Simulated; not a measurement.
Several inputs for Li2Sn5

Cell: a Materials Project structure (computed, not necessarily an observed phase), taken as it stands.

Space group P4/mbm (No. 127); a = 10.2924, c = 3.1072 Å.

| site | Wyckoff | site symmetry | x | y | z |
| --- | --- | --- | --- | --- | --- |
| Li | 4h | m.2m | 0.8238 | 0.3238 | 0.5000 |
| Sn5 | 8i | m.. | 0.7937 | 0.0720 | 0.0000 |
| Sn9 | 2d | m.mm | 0.0000 | 0.5000 | 0.0000 |

One atom of each set is listed.

Reference run. Computed with an electronic-structure code: DFT, PBE, plane waves and PAW, scalar-relativistic, 420 eV cutoff, Γ-centred 4×4×11 k-points, Fermi–Dirac smearing 0.05 eV.

It gives V_zz (10²¹ V/m²) Sn9 7.86 (η 0.91), among others. Each of these runs changes the input as listed (caps on SCF iterations aside):

A. hamiltonian.xc: pbe → pbesol
B. basis.ecutwfc: not typed → 33.1 Ry; kpoints.mp_grid.grid: [4, 4, 11] → [6, 6, 16]; scf.occupations.width: 0.05 → not typed; scf.occupations.method: fermi_dirac → tetrahedron_uncorrected

(1) How does each run end, and how far do the gradients move?

Results:

(1) 

```csv
run,Sn9 V_zz (η),"largest change of a gradient tensor, all atoms",note
A,7.80 (0.90),0.09,converged
B,-8.73 (0.64),1.93,converged; on Sn9 the largest value lies along another axis
```

Run B moves them most, on Sn9 (V_zz from 7.86 to -8.73).

Run B changes basis.ecutwfc, kpoints.mp_grid.grid, scf.occupations together, so the table can't tell their shares apart.

On the reference run: With no gap above 0.1 eV, as in a metal, the gradients can converge slowly in k. Without spin–orbit coupling (the program notes it for Sn) the gradients can shift by some per cent, and by up to a factor of two, as the program warns.

Time and hardware: 3 timed runs behind this (inputs of 14 atoms) took 2.2 to 5.9 min of wall time each, on one thread of Arm Neoverse V1. Launch command: `dft run input.yaml --threads 1 --pin off --max-ram 3072MiB --backend cpu --events-out ev --progress --plain --runs-dir out`. The hosts were shared with other jobs. The program was a development build.
